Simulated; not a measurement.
A run of the program:

The input input.yaml:

```yaml
crystal:
  lattice:
    - [1.8870902652, 1.0895120726, 8.7046986292]
    - [-1.8870902652, 1.0895120726, 8.7046986292]
    - [0.0, -2.1790241452, 8.7046986292]
  atoms:
    - { symbol: Se, position: [0.57597467, 0.57597467, 0.57597467] }
    - { symbol: Se, position: [0.75767237, 0.75767237, 0.75767237] }
    - { symbol: Ga, position: [0.95353952, 0.95353952, 0.95353952] }
    - { symbol: Ga, position: [0.04681344, 0.04681344, 0.04681344] }
hamiltonian:
  xc: pbesol
  pseudopotentials: { kind: paw }
kpoints:
  mp_grid: { grid: [8, 8, 8] }
scf:
  occupations: { method: gaussian, width: 0.1 }
output:
  forces: true
  stress: true
  eigenvalues: true
```

Potentials or basis: built-in PAW.

Command:

```console
$ dft run input.yaml --threads 2 --pin off --max-ram 5632MiB --backend cpu --events-out ev --progress --plain --runs-dir out
```

Hardware: 2 threads of Arm Neoverse V2 (shared host).

**Question.** How long does it take, and how much memory?

**Answer.** It took 9.2 s on 2 threads of Arm Neoverse V2, on a shared host, peak memory 0.45 GiB. Counts: scf iterations 7, plane waves 2111, k points 65, bands 35.
